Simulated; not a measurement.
Runs of the program on SbPt. Symmetry: P6_3/mmc, No. 194, hexagonal system. The conventional cell has a = 4.120 Å, b = 4.120 Å, c = 5.470 Å, α = 90.00°, β = 90.00°, γ = 120.00°. Around Pt (site symmetry -3m) lie 2 Pt at 2.73 Å and 6 Sb at 2.74 Å. Sb (site symmetry -6m2) is surrounded by 6 Pt at 2.74 Å.

| task | level | cutoff (eV) | basis error allowed | pressure (GPa) |
| --- | --- | --- | --- | --- |
| single point | PBEsol | 279 | 0.001 eV/atom | 3.6 |
| band structure | LDA | 259 | 0.002 eV/atom | (a) |
| band structure | r2SCAN | 259 | 0.002 eV/atom | 5.8 |
| band structure | PBEsol | 259 | 0.002 eV/atom | 3.6 |

Alike in all rows: potentials or basis all-electron LAPW, scalar-relativistic; no spin polarisation; cell as given; k mesh 8 × 8 × 5; smearing fermi-dirac 0.05 eV.

Task: Fill in the values left out.

Result: (a) 0.8.

Not every run made on this cell is shown here.

Time and hardware: 4 timed runs behind this (inputs of 4 atoms) took 31 to 60 s of wall time each, on 2 threads of AMD EPYC (Zen 3) or Arm Neoverse V1. The hosts were shared, so the times are rough. The program was a development build.
